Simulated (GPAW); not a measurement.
**CsBr in GPAW: the effect of strain uniaxial z**

CsBr:

```
Cs Br
1.0
     4.32562    0.00000    0.00000
     0.00000    4.32562    0.00000
     0.00000    0.00000    4.15260
Cs Br
1 1
Direct
  0.00000 0.00000 0.00000
  0.50000 0.50000 0.50000
```

The cell comes from a database or a generator and needn't be the stable form of this composition.

Alike in all runs:

* Program: GPAW 26.7.0
* Task: band structure
* Functional: PBEsol
* Potentials or basis: PAW data sets generated in the run's folder for this functional
* Cutoff: 600 eV
* Basis: pw
* k mesh: 6 × 6 × 6
* Occupations: fermi-dirac, width 0.05 eV
* Spin: no spin polarisation
* Maxiter: 150
* Band path: GXMGZRAZ,XR,MA
* Band points: 80

Problem. One run gave: gap on the mesh 4.03 eV; pressure -1.2 GPa. Which strain uniaxial z did it use?
A. 0.04
B. -0.04
C. 0
D. 0.02
E. -0.01

Solution. A.

| strain uniaxial z | gap on the mesh (eV) | pressure (GPa) |
| --- | --- | --- |
| -0.04 | 4.25 | -0.2 |
| -0.02 | 4.25 | -0.5 |
| -0.01 | 4.24 | -0.6 |
| 0 | 4.23 | -0.7 |
| 0.01 | 4.18 | -0.9 |
| 0.02 | 4.13 | -1.0 |
| 0.04 | 4.03 | -1.2 |

Caveats: the density grid can change from cell to cell, which puts small steps into energies and stress; spin-orbit coupling is left out, which moves the levels of the heavy elements.

Timing: 7 timed runs behind this (PBEsol band structure; inputs of 2 atoms) needed 59 to 78 s of wall time each (median 67 s), on one thread of Arm Neoverse V1. The hosts were shared with other jobs, which can slow a run.
